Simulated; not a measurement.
Runs of the program on TiAs. It takes space group P6_3/mmc (No. 194, hexagonal). The conventional cell has a = 3.680 Å, b = 3.680 Å, c = 6.024 Å, α = 90.00°, β = 90.00°, γ = 120.00°. Around As (site symmetry -6m2) lie 6 Ti at 2.60 Å. Ti (site symmetry -3m) has 6 As at 2.60 Å as nearest neighbours. The cell is a database's computed one.

| level | cutoff (eV) | gap on the mesh (eV) | pressure (GPa) | relaxed volume (Å³/atom) |
| --- | --- | --- | --- | --- |
| PBEsol | 420 | none | 0.0 | 17.07 |
| revPBE | 420 | none | 0.0 | (b) |
| RPBE | 420 | none | 0.0 | (a) |
| PBE | 420 | none | 0.0 | 17.77 |
| BLYP | 420 | none | 0.0 | 18.71 |
| LDA | 420 | none | 0.0 | 16.63 |
| r2SCAN | 500 | none | 0.0 | 17.62 |

Alike in all rows: task relaxation of cell and atoms; potentials or basis built-in PAW; no spin polarisation; cell relaxed; k mesh 8 × 8 × 5; smearing fermi-dirac 0.05 eV.

Fill in the values left out.

(a) 18.20; (b) 18.08.

Caveats: the plane-wave basis is chosen anew once the cell has moved, so the energies of steps on either side of that aren't comparable; the PAW data sets come from PBE, with cores solved anew for the run's functional, which leaves a small shift of forces and pressure (some runs).

A k mesh can miss the band edges, and the runs leave out spin-orbit coupling on As.

A gap of «none» marks a metal or a gap under the smearing width.

Wall times with 4 atoms in the input: BLYP cell relaxation, 9 s; LDA cell relaxation, 9.2 s; RPBE cell relaxation, 9.6 s; PBE cell relaxation, 9.7 s; revPBE cell relaxation, 9.9 s; PBEsol cell relaxation, 10 s; r2SCAN cell relaxation, 14 s. They ran on 2 threads of AMD EPYC 7R43 (Zen 3). This isn't a like-for-like benchmark. The hosts were shared with other jobs. The program was a development build.
